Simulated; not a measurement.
**Tl: single point with r2SCAN-PBE**

Tl:

```
Tl
1.0
    -1.95600    1.95600    1.95600
     1.95600   -1.95600    1.95600
     1.95600    1.95600   -1.95600
Tl
1
Cartesian
  0.0000 0.0000 0.0000
```

This isn't the form of Tl at room conditions, which is hcp.

```json
{"Program": "unnamed code", "Task": "single point", "Functional": "r2SCAN-PBE", "Potentials or basis": "all-electron LAPW, non-relativistic", "Cutoff": "169 eV (chosen from the basis error)", "Basis error allowed": "0.001 eV/atom", "k mesh": "10 × 10 × 10", "Occupations": "gaussian, width 0.01 eV", "Spin": "no spin polarisation"}
```

```json
{
 "Pressure": "0.8 GPa",
 "Band gap on the k mesh": "none (metal or under the smearing width)"
}
```

Levels at points of the mesh, in eV from the Fermi level:
```tsv
k point	band 15	band 16	band 17	band 18	band 19	band 20
(0.00, 0.00, 0.00)	-15.05	-15.05	-9.36	11.41	11.41	11.41
(0.00, 0.00, -0.50)	-15.06	-14.84	-3.51	-3.36	5.74	6.86
(-0.50, -0.50, -0.50)	-14.89	-14.89	0.95	0.95	0.95	2.37
```

Run time: 4.3 s on 1 thread of Arm Neoverse V2, with other jobs on the host, peak memory 0.28 GiB.

Caveat: relativity is left out, which matters for the heavier elements. The run has no spin-orbit coupling, so splittings on Tl are missing.
